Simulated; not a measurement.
## KCNO: energy from the work of forces and stress

```
CELL_PARAMETERS angstrom
0.00000 4.29755 4.38919
3.57356 0.00000 4.38919
3.57356 4.29755 0.00000
ATOMIC_POSITIONS crystal
K 0.25000 0.25000 0.25000
K 0.75000 0.75000 0.75000
C 0.00000 0.00000 0.00000
C 0.50000 0.50000 0.50000
N 0.35772 0.35772 0.64228
N 0.64228 0.64228 0.35772
O 0.86319 0.13681 0.86319
O 0.13681 0.86319 0.13681
```

All numbers below come from an electronic-structure code, DFT PBE, scalar-relativistic, plane waves, PAW.

Plane waves to 420 eV, a k mesh through Γ of 6×6×6 on the computed 8-atom cell and Gaussian smearing (0.02 eV); no spin polarisation.

At the start the stress (GPa, compression positive, xx yy zz yz xz xy) is 0.05 -2.57 -0.25 0.00 0.00 0.00 and the forces (eV/Å) are K1 (0.00, 0.00, 0.00); K2 (0.00, 0.00, 0.00); C3 (0.00, 0.00, 0.00); C4 (0.00, 0.00, 0.00); N5 (0.00, 0.00, 0.06); N6 (0.00, 0.00, -0.06); O7 (0.00, 0.62, 0.00); O8 (0.00, -0.62, 0.00). Each variant moves atoms by u and then strains the cell by ε, so an atom ends at (r + u)(1 + ε); shears are tensor components, each standing twice in ε. The starting volume is 134.81 Å³.

Variant 1: strain (xx yy zz yz xz xy, %) 6.94 3.40 4.49 0.00 0.00 0.00, moves (Å) N5 (0.000, 0.000, -0.105); N6 (0.000, 0.000, 0.105); O7 (0.000, -0.058, 0.000); O8 (0.000, 0.058, 0.000). There the stress is -1.61 -21.37 -22.31 0.00 0.00 0.00 GPa and the forces (eV/Å) are K1 (0.00, 0.00, 0.00); K2 (0.00, 0.00, 0.00); C3 (0.00, 0.00, 0.00); C4 (0.00, 0.00, 0.00); N5 (0.00, 0.00, 7.20); N6 (0.00, 0.00, -7.20); O7 (0.00, 7.31, 0.00); O8 (0.00, -7.31, 0.00).

Variant 2: strain (xx yy zz yz xz xy, %) 4.58 0.16 7.74 0.00 0.00 0.00, moves (Å) N5 (0.000, 0.000, -0.036); N6 (0.000, 0.000, 0.036); O7 (0.000, -0.048, 0.000); O8 (0.000, 0.048, 0.000). There the stress is -1.37 -12.93 -20.72 0.00 0.00 0.00 GPa and the forces (eV/Å) are K1 (0.00, 0.00, 0.00); K2 (0.00, 0.00, 0.00); C3 (0.00, 0.00, 0.00); C4 (0.00, 0.00, 0.00); N5 (0.00, 0.00, 6.50); N6 (0.00, 0.00, -6.50); O7 (0.00, 4.56, 0.00); O8 (0.00, -4.56, 0.00).

Problem. Estimate each change of free energy from forces and stresses by the trapezoid rule along the path (r + tu)(1 + tε), t from 0 to 1, and compare with the computed change.

Solution. The derivative of the energy along the path is −F·u(1 + tε) for the atoms and −V σ(1 + tε)⁻¹ : ε for the cell, with F, σ and V taken at t (σ positive in compression; 1 eV/Å³ = 160.2 GPa). Averaging t = 0 and t = 1 gives, in meV per atom:
```csv
variant,work on atoms,work on cell,sum,computed
1,159.1,112.3,271.3,307.9
2,63.1,94.2,157.3,175.5
```

The rule is exact for a quadratic energy surface and overshoots a term ct³ by c/2, so the difference between the last two columns measures the net anharmonic part along the path (terms of opposite sign can cancel, and the finite basis adds a little): 10 to 12 % here.

Cost: 3 runs of about 0.89 core-minutes in all, on Arm Neoverse V1 (shared hosts).